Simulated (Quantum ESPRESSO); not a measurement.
# HfSeS (P3m1) in Quantum ESPRESSO: convergence with wavefunction cutoff

Aim: find how far wavefunction cutoff must go before the results for HfSeS settle, at PBE. This setting moves, with any that are tied to it; all else stays.

All numbers are computed with Quantum ESPRESSO 7.5; they aren't measurements. Logs are shortened: lines on timing, memory, paths and dates and some standing lists are left out, and cuts for length are marked.

## Step 1: The structure

Symmetry: P3m1, No. 156, trigonal system. The conventional cell has a = 3.702 Å, b = 3.702 Å, c = 6.283 Å, α = 90.00°, β = 90.00°, γ = 120.00°. Around Hf (site symmetry 3m) lie 3 S at 2.54 Å and 3 Se at 2.67 Å. Se (site symmetry 3m) has 3 Hf at 2.67 Å as nearest neighbours. S (site symmetry 3m) has 3 Hf at 2.54 Å as nearest neighbours.

The cell comes from a database or a generator and needn't be the stable form of this composition.

## Step 2: With wavefunction cutoff 53 Ry

pw.in

```
&CONTROL
  calculation = 'scf'
  prefix = 'pwscf'
  outdir = './tmp'
  pseudo_dir = './pseudo'
  tprnfor = .true.
  tstress = .true.
  disk_io = 'nowf'
/
&SYSTEM
  ibrav = 0
  nat = 3
  ntyp = 3
  ecutwfc = 53
  nbnd = 38
  occupations = 'smearing'
  smearing = 'fd'
  degauss = 0.00734986
/
&ELECTRONS
  conv_thr = 6d-10
  electron_maxstep = 120
  mixing_beta = 0.5
/
ATOMIC_SPECIES
Hf   178.4900 Hf.upf
Se    78.9710 Se.upf
S     32.0600 S.upf
CELL_PARAMETERS angstrom
   3.7020407655    0.0000000000    0.0000000000
  -1.8510203828    3.2060613488    0.0000000000
   0.0000000000    0.0000000000    6.2831612907
ATOMIC_POSITIONS crystal
Hf     0.0000000000    0.0000000000    0.9881210900
Se     0.3333333333    0.6666666667    0.2424842600
S      0.6666666667    0.3333333333    0.7693946500
K_POINTS automatic
4 4 3 0 0 0
```

Potentials or basis: PseudoDojo 0.5 SR PBE stringent.

Started as:

```
> OMP_NUM_THREADS=1 pw.x -in pw.in > pw.out
```

Wall time 66 s (1 thread of Arm Neoverse V1, shared host); peak memory 0.09 GiB.

What came out:

| Item | Value |
| --- | --- |
| Free energy | -16849.0267 eV |
| Pressure | -2174.3 GPa |
| Largest force | 0.533 eV/Å |

## Step 3: With wavefunction cutoff 66 Ry

Changes to pw.in since step 2:

```diff
@@ -13,3 +13,3 @@
   ntyp = 3
-  ecutwfc = 53
+  ecutwfc = 66
   nbnd = 38
```

Potentials or basis: PseudoDojo 0.5 SR PBE stringent.

Started as:

```
> OMP_NUM_THREADS=1 pw.x -in pw.in > pw.out
```

It took 30 s on 1 thread of Arm Neoverse V1, shared host; peak memory 0.11 GiB.

What came out:

```yaml
Free_energy: -17102.6495 eV
Pressure: -1153.8 GPa
Largest_force: 0.113 eV/Å
Band_gap_on_the_k_mesh: 0.68 eV, indirect (least direct gap 1.41 eV)
```

## Step 4: With wavefunction cutoff 79 Ry

Changes to pw.in since step 3:

```diff
@@ -13,3 +13,3 @@
   ntyp = 3
-  ecutwfc = 66
+  ecutwfc = 79
   nbnd = 38
```

Started as:

```
> OMP_NUM_THREADS=1 pw.x -in pw.in > pw.out
```

It took 39 s on 1 thread of Arm Neoverse V1, shared host; peak memory 0.14 GiB.

What came out:

```yaml
Free_energy: -17202.2075 eV
Pressure: -474.9 GPa
Largest_force: 0.169 eV/Å
Band_gap_on_the_k_mesh: 0.77 eV, indirect (least direct gap 1.54 eV)
```

## Step 5: With wavefunction cutoff 92 Ry

Changes to pw.in since step 4:

```diff
@@ -13,3 +13,3 @@
   ntyp = 3
-  ecutwfc = 79
+  ecutwfc = 92
   nbnd = 38
```

Started as:

```
> OMP_NUM_THREADS=1 pw.x -in pw.in > pw.out
```

Run time: 54 s. Hardware: 1 thread of Arm Neoverse V1, shared host; peak memory 0.18 GiB.

Results:

```
Free energy            : -17232.4675 eV
Pressure               : -131.0 GPa
Largest force          : 0.233 eV/Å
Band gap on the k mesh : 0.79 eV, indirect (least direct gap 1.57 eV)
```

## Step 6: With wavefunction cutoff 106 Ry

Changes to pw.in since step 5:

```diff
@@ -13,3 +13,3 @@
   ntyp = 3
-  ecutwfc = 92
+  ecutwfc = 106
   nbnd = 38
```

Potentials or basis: PseudoDojo 0.5 SR PBE stringent.

Started as:

```
> OMP_NUM_THREADS=1 pw.x -in pw.in > pw.out
```

Run time: 61 s. Hardware: 1 thread of Arm Neoverse V1, shared host; peak memory 0.2 GiB.

It converged, with:

- Free energy: -17238.7079 eV
- Pressure: -16.6 GPa
- Largest force: 0.264 eV/Å
- Band gap on the k mesh: 0.79 eV, indirect (least direct gap 1.58 eV)

## Step 7: With wavefunction cutoff 119 Ry

Changes to pw.in since step 6:

```diff
@@ -13,3 +13,3 @@
   ntyp = 3
-  ecutwfc = 106
+  ecutwfc = 119
   nbnd = 38
```

Started as:

```
> OMP_NUM_THREADS=1 pw.x -in pw.in > pw.out
```

Run time: 81 s. Hardware: 1 thread of Arm Neoverse V1, shared host; peak memory 0.24 GiB.

The run converged. Its results:

| Item | Value |
| --- | --- |
| Free energy | -17239.3025 eV |
| Pressure | 0.8 GPa |
| Largest force | 0.261 eV/Å |
| Band gap on the k mesh | 0.79 eV, indirect (least direct gap 1.57 eV) |

## Step 8: With wavefunction cutoff 132 Ry

Changes to pw.in since step 7:

```diff
@@ -13,3 +13,3 @@
   ntyp = 3
-  ecutwfc = 119
+  ecutwfc = 132
   nbnd = 38
```

Started as:

```
> OMP_NUM_THREADS=1 pw.x -in pw.in > pw.out
```

It took 1.7 min on 1 thread of Arm Neoverse V1, shared host; peak memory 0.28 GiB.

Results (log left out):

```yaml
Free_energy: -17239.3307 eV
Pressure: 2.2 GPa
Largest_force: 0.261 eV/Å
Band_gap_on_the_k_mesh: 0.79 eV, indirect (least direct gap 1.57 eV)
```

## Step 9: With wavefunction cutoff 158 Ry

Changes to pw.in since step 8:

```diff
@@ -13,3 +13,3 @@
   ntyp = 3
-  ecutwfc = 132
+  ecutwfc = 158
   nbnd = 38
```

Potentials or basis: PseudoDojo 0.5 SR PBE stringent.

Started as:

```
> OMP_NUM_THREADS=1 pw.x -in pw.in > pw.out
```

It took 1.8 min on 1 thread of Arm Neoverse V1, shared host; peak memory 0.36 GiB.

The run converged. Its results:

| Property | Result |
| --- | --- |
| Free energy | -17239.3343 eV |
| Pressure | 2.2 GPa |
| Largest force | 0.256 eV/Å |
| Band gap on the k mesh | 0.79 eV, indirect (least direct gap 1.57 eV) |

## Step 10: With wavefunction cutoff 198 Ry

Changes to pw.in since step 9:

```diff
@@ -13,3 +13,3 @@
   ntyp = 3
-  ecutwfc = 158
+  ecutwfc = 198
   nbnd = 38
```

Potentials or basis: PseudoDojo 0.5 SR PBE stringent.

Started as:

```
> OMP_NUM_THREADS=1 pw.x -in pw.in > pw.out
```

pw.out:

```text
This program is part of the open-source Quantum ESPRESSO suite
     for quantum simulation of materials; please cite
         "P. Giannozzi et al., J. Phys.:Condens. Matter 21 395502 (2009);
         "P. Giannozzi et al., J. Phys.:Condens. Matter 29 465901 (2017);
         "P. Giannozzi et al., J. Chem. Phys. 152 154105 (2020);
     in publications or presentations arising from this work. More details at

     Message from routine setup:
     using ibrav=0 with symmetry is DISCOURAGED, use correct ibrav instead

     G-vector sticks info
     --------------------
     sticks:   dense  smooth     PW     G-vecs:    dense   smooth      PW
     Sum        2677    2677    721               189467   189467   26479

     Using Slab Decomposition

     bravais-lattice index     =            0
     lattice parameter (alat)  =       6.9958  a.u.
     unit-cell volume          =     503.2547 (a.u.)^3
     number of atoms/cell      =            3
     number of atomic types    =            3
     number of electrons       =        56.00
     number of Kohn-Sham states=           38
     kinetic-energy cutoff     =     198.0000  Ry
     charge density cutoff     =     792.0000  Ry
     scf convergence threshold =      6.0E-10
     mixing beta               =       0.5000
     number of iterations used =            8  plain     mixing
     Exchange-correlation= PBE
                           (   1   4   3   4   0   0   0)

     celldm(1)=   6.995843  celldm(2)=   0.000000  celldm(3)=   0.000000
     celldm(4)=   0.000000  celldm(5)=   0.000000  celldm(6)=   0.000000

     crystal axes: (cart. coord. in units of alat)
               a(1) = (   1.000000   0.000000   0.000000 )
               a(2) = (  -0.500000   0.866025   0.000000 )
               a(3) = (   0.000000   0.000000   1.697216 )
[... 64 lines left out ...]
        k(    5) = (   0.0000000  -0.5773503   0.0000000), wk =   0.1250000
        k(    6) = (   0.0000000  -0.5773503   0.1964001), wk =   0.2500000
        k(    7) = (   0.2500000   0.4330127   0.0000000), wk =   0.2500000
        k(    8) = (   0.2500000   0.4330127   0.1964001), wk =   0.5000000
        k(    9) = (   0.0000000  -0.2886751   0.1964001), wk =   0.2500000

     Dense  grid:   189467 G-vectors     FFT dimensions: (  64,  64, 108)

     Initial potential from superposition of free atoms

     starting charge      55.9980, renormalised to      56.0000
     Starting wfcs are   34 randomized atomic wfcs +    4 random wfcs

     Self-consistent Calculation

     iteration #  1     ecut=   198.00 Ry     beta= 0.50
     Davidson diagonalization with overlap
     ethr =  1.00E-02,  avg # of iterations =  4.7

     Threshold (ethr) on eigenvalues was too large:
     Diagonalizing with lowered threshold

     Davidson diagonalization with overlap
     ethr =  3.40E-04,  avg # of iterations =  1.9

     total energy              =   -1267.01863690 Ry
     estimated scf accuracy    <       0.19210150 Ry
[... 64 lines left out ...]
     iteration # 11     ecut=   198.00 Ry     beta= 0.50
     Davidson diagonalization with overlap
     ethr =  2.07E-12,  avg # of iterations =  2.3

     End of self-consistent calculation

          k = 0.0000 0.0000 0.0000 ( 23729 PWs)   bands (ev):

  -197.4598-136.9441-136.9431-136.9431 -53.0529 -37.1315 -37.1315 -37.1241
   -37.1233 -37.1233 -21.6894 -21.5835 -21.5835  -3.8939  -3.0228  -2.9105
    -2.8669  -2.8669  -2.8467  -2.8467  -2.8408  -2.2381   4.6233   6.4908
     6.4908   9.1297   9.4612   9.4612  11.0361  11.0361  11.5986  14.1080
    14.5860  14.5860  14.9359  18.6383  18.6383  20.4433
[... 59 lines left out ...]
  -197.4598-136.9441-136.9431-136.9431 -53.0506 -37.1315 -37.1314 -37.1239
   -37.1233 -37.1229 -21.6744 -21.6616 -21.6013  -3.2786  -2.9788  -2.9061
    -2.8711  -2.8675  -2.8502  -2.8417  -2.7759  -2.4283   5.5331   5.7592
     6.7202   7.0226   8.4057   8.4206  10.6568  12.2878  12.5224  14.2472
    14.7917  16.3459  16.9602  17.9995  19.6774  19.9863

     the Fermi energy is     9.8249 ev

!    total energy              =   -1267.06781812 Ry
     estimated scf accuracy    <          1.2E-10 Ry
     smearing contrib. (-TS)   =      -0.00034970 Ry
     internal energy E=F+TS    =   -1267.06746842 Ry

     The total energy is F=E-TS. E is the sum of the following terms:
     one-electron contribution =   -1206.22557370 Ry
     hartree contribution      =     607.17961093 Ry
     xc contribution           =    -145.66812389 Ry
     ewald contribution        =    -522.35338176 Ry

     convergence has been achieved in  11 iterations

     Forces acting on atoms (cartesian axes, Ry/au):

     atom    1 type  1   force =     0.00000000    0.00000000   -0.00183610
     atom    2 type  2   force =     0.00000000    0.00000000    0.01006961
     atom    3 type  3   force =     0.00000000    0.00000000   -0.00823350

     Total force =     0.013136     Total SCF correction =     0.000110

     Computing stress (Cartesian axis) and pressure

          total   stress  (Ry/bohr**3)                   (kbar)     P=       21.95
   0.00014722   0.00000000   0.00000000           21.66        0.00        0.00
   0.00000000   0.00014722   0.00000000            0.00       21.66        0.00
   0.00000000   0.00000000   0.00015320            0.00        0.00       22.54

=------------------------------------------------------------------------------=
   JOB DONE.
=------------------------------------------------------------------------------=
```

Wall time 2.6 min (1 thread of Arm Neoverse V1, shared host); peak memory 0.49 GiB.

What came out:

| Item | Value |
| --- | --- |
| Free energy | -17239.3359 eV |
| Pressure | 2.2 GPa |
| Largest force | 0.259 eV/Å |
| Band gap on the k mesh | 0.79 eV, indirect (least direct gap 1.57 eV) |

## Step 11: The series at a glance

| wavefunction cutoff | energy less the tightest run, at zero smearing (meV/atom) | pressure (GPa) | largest force (eV/Å) | gap on the mesh (eV) | SCF cycles | CPU time (s) | peak memory (GiB) |
| --- | --- | --- | --- | --- | --- | --- | --- |
| 53 Ry | 130107.65 | -2174.26 | 0.533 | - | 33 | 66 | 0.09 |
| 66 Ry | 45562.56 | -1153.83 | 0.113 | 0.680 | 12 | 30 | 0.11 |
| 79 Ry | 12376.21 | -474.88 | 0.169 | 0.767 | 12 | 39 | 0.14 |
| 92 Ry | 2289.45 | -131.03 | 0.233 | 0.787 | 11 | 54 | 0.18 |
| 106 Ry | 209.34 | -16.61 | 0.264 | 0.787 | 11 | 61 | 0.2 |
| 119 Ry | 11.13 | 0.82 | 0.261 | 0.787 | 11 | 81 | 0.24 |
| 132 Ry | 1.73 | 2.17 | 0.261 | 0.787 | 11 | 100 | 0.28 |
| 158 Ry | 0.53 | 2.19 | 0.256 | 0.787 | 11 | 110 | 0.36 |
| 198 Ry | 0.00 | 2.19 | 0.259 | 0.787 | 11 | 150 | 0.49 |

Against the tightest run, the energy stays within 1 meV/atom from 158 Ry on; the pressure stays within 0.1 GPa from 132 Ry on; the largest force stays within 0.005 eV/Å from 119 Ry on; the gap on the mesh stays within 0.01 eV from 92 Ry on. The tightest run that finished is the yardstick and may itself not be fully converged.

Caveats: all runs use coarse meshes; spin-orbit coupling is left out, which moves the levels of the heavy elements; an odd mesh through Γ misses points on the zone boundary, where band edges often lie; this functional lacks dispersion, which binds the layers, so the pressure and a relaxed spacing across them are unreliable.
